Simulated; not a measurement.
SrAlGeH (P3m1) from a database of computed structures, relaxed with r2SCAN, was run under altered settings. All numbers are computed, without spin polarisation but where a row says otherwise.

```
Sr Al Ge H
1.0
     4.24130    0.00000    0.00000
    -2.12065    3.67307    0.00000
     0.00000    0.00000    4.98299
Sr Al Ge H
1 1 1 1
Cartesian
  0.0000 2.4487 0.0011
  0.0000 0.0000 2.2821
  2.1206 1.2244 2.7899
  0.0000 0.0000 0.5537
```

The base run's other keys:
```yaml
kpoints:
  mp_grid: { grid: [6, 6, 4] }
hamiltonian:
  xc: pbesol
scf:
  occupations: { method: fixed }
  n_extra_bands: 5
```

It takes 7 iterations with 1499 plane waves at 420 eV and 24 k points, and leaves a mean stress of -1.15 GPa. The gap over this mesh is 0.683 eV. It ran on 4 threads of Arm Neoverse N1, on a shared host.

Outcomes, with energy and stress as changes against the base:
```
                               setting            outcome  ΔF (meV/atom)  Δ mean stress (GPa)  gap on the mesh (eV)  iterations  wall time
                      basis.xc_grid: 3          converged            0.0                 0.00                 0.683           7      2.6 s
                 scf.n_extra_bands: 24          converged            0.0                 0.00                 0.683           7      3.5 s
                    basis.ecutwfc: 200  converged, warned          +2308                +0.27                 0.714           7      1.2 s
           scf.eigensolver.kind: dense            cut off              –                    –                     –           2       66 s
             scf.occupations: cold 0.2          converged            0.0                 0.00                 0.683           9      2.8 s
scf.occupations: methfessel_paxton 0.2          converged            0.0                 0.00                 0.683           7      2.2 s
                    scf.mixing.ndim: 1          converged            0.0                 0.00                 0.683          18      3.1 s
                    basis.ecutwfc: 350  converged, warned           +5.4                +0.02                 0.683           7      1.8 s
          hamiltonian.dispersion: d3bj          converged           -244                -2.08                 0.683           7      2.4 s
                    basis.ecutwfc: 750          converged           -0.9                 0.00                 0.683           7      4.2 s
            scf.occupations: cold 0.05          converged            0.0                 0.00                 0.683           7      2.4 s
    scf.convergence.dr2_threshold: 1.0  converged, warned            0.0                  0.0                 0.683           6      2.3 s
                       scf.max_iter: 2      not converged              –                    –                     –           2      1.8 s
```
A dash marks a value that wasn't obtained or can't be compared. «Cut off» means the job's short time limit, which needn't be the setting's fault. Stress is positive in compression. The base took 3.1 s.

- basis.ecutwfc: 200. 515 plane waves in place of 1499. The free energy moves by +2308 meV an atom, the mean stress by +0.27 GPa and the gap on the mesh by +0.031 eV (to 0.714). The basis is too small: these are errors of the cutoff. Warned: cutoff below recommended.
- scf.eigensolver.kind: dense. It was cut off at its time limit, after 2 iterations (the base needs 7).
- basis.ecutwfc: 350. 1143 plane waves in place of 1499. The free energy moves by +5.4 meV an atom, the mean stress by +0.02 GPa and the gap on the mesh by 0.000 eV (to 0.683). The basis is too small: these are errors of the cutoff. Warned: cutoff below recommended.
- hamiltonian.dispersion: d3bj. The free energy moves by -244 meV an atom, the mean stress by -2.08 GPa and the gap on the mesh by 0.000 eV (to 0.683). A pairwise correction adds to energy, forces and stress and leaves the bands alone.
- scf.convergence.dr2_threshold: 1.0. It converges in 6 iterations against the base's 7. Even so loose a threshold leaves the results unchanged here, which can't be counted on. Warned: force scf threshold loose, stress scf threshold loose.
- scf.max_iter: 2. The run did not converge. It stopped after 2 iterations; the base needs 7. Nothing that it printed is a property of the solid. Error: did not converge after 2 iterations: dr2 = 4.21e-3 (threshold 1.00e-7), under the density mixer `msr1`, which `scf.mixing.algorithm: auto` chose by the deck's other keys (type `scf.mixing.algorithm: msr1` to keep it) […]

Within 1 meV an atom, 0.1 GPa and 0.005 eV of the base stay: basis.xc_grid: 3; scf.n_extra_bands: 24; scf.occupations: cold 0.2; scf.occupations: methfessel_paxton 0.2; scf.mixing.ndim: 1; basis.ecutwfc: 750; scf.occupations: cold 0.05; scf.convergence.dr2_threshold: 1.0.

Spin-orbit coupling is left out.
